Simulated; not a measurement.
**LuPO4 — 17O NMR of the central transition**

Cell: an entry of the Crystallography Open Database (COD) (the cell was measured well above room temperature) whose atoms were relaxed with PBE, the cell held.

Space group I4_1/amd:1 (No. 141); a = 6.7951, c = 5.9618 Å.

```csv
site,Wyckoff,site symmetry,x,y,z
Lu,4a,-4m2,0.0000,0.5000,0.2500
P,4b,-4m2,0.0000,0.0000,0.5000
O,16h,.m.,0.0000,0.1776,0.3371
```

One atom of each set is listed; the run and its k-mesh use a cell of 12 atoms with edges of 5.65, 5.65, 5.65 Å.

All values are calculated (DFT, PBE, plane waves and PAW (field gradients read without the response of the frozen cores, which leaves them typically 4 to 6 % off), scalar-relativistic, 420 eV cutoff, Γ-centred 5×5×5 k-points, Fermi–Dirac smearing 0.02 eV), not measured.

17O has I = 5/2 and Q = -25.58 mb (Pyykkö 2018); at 23.5 T its Larmor frequency is ν₀ = 135.7 MHz. Only the quadrupole interaction is simulated: positions count from each site's isotropic chemical shift, and J coupling is left out, as are shift anisotropy and dipolar coupling, which fast spinning averages.

Task: What does the 17O spectrum (fast magic-angle spinning) show for each site?

Result: 

```
site                         first shell  C_Q (MHz)     η  P_Q (MHz)  δ_QIS (ppm)  breadth (kHz)
   O  1 P at 1.55 Å, 2 Lu at 2.25–2.34 Å      -5.88  0.21       5.92        -11.4           3.51
```

δ_QIS = −(ν_Q²/30ν₀²)[I(I+1) − 3/4](1 + η²/3) × 10⁶ ppm with ν_Q = 3|C_Q|/[2I(2I−1)]; it falls as 1/B₀² in ppm, and the breadth as 1/B₀ in kHz.

At O V_zz points along its shortest bond, to P (within 4°).

At this cell the principal stresses reach 5 GPa in size with PBE, which can matter for small gradients. Without spin–orbit coupling the gradients at and beside Lu can be off by some per cent, at some sites by more.

Cost: the run behind this (12 atoms in its input) took 22 s (wall time) on one thread of Intel Xeon 6975P-C (Granite Rapids), with a peak memory of 0.55 GiB. Command: `dft run input.yaml --threads 1 --pin off --max-ram 3072MiB --backend cpu --events-out ev --progress --plain --runs-dir out`. The host was shared, so the time is rough. The program was a development build.
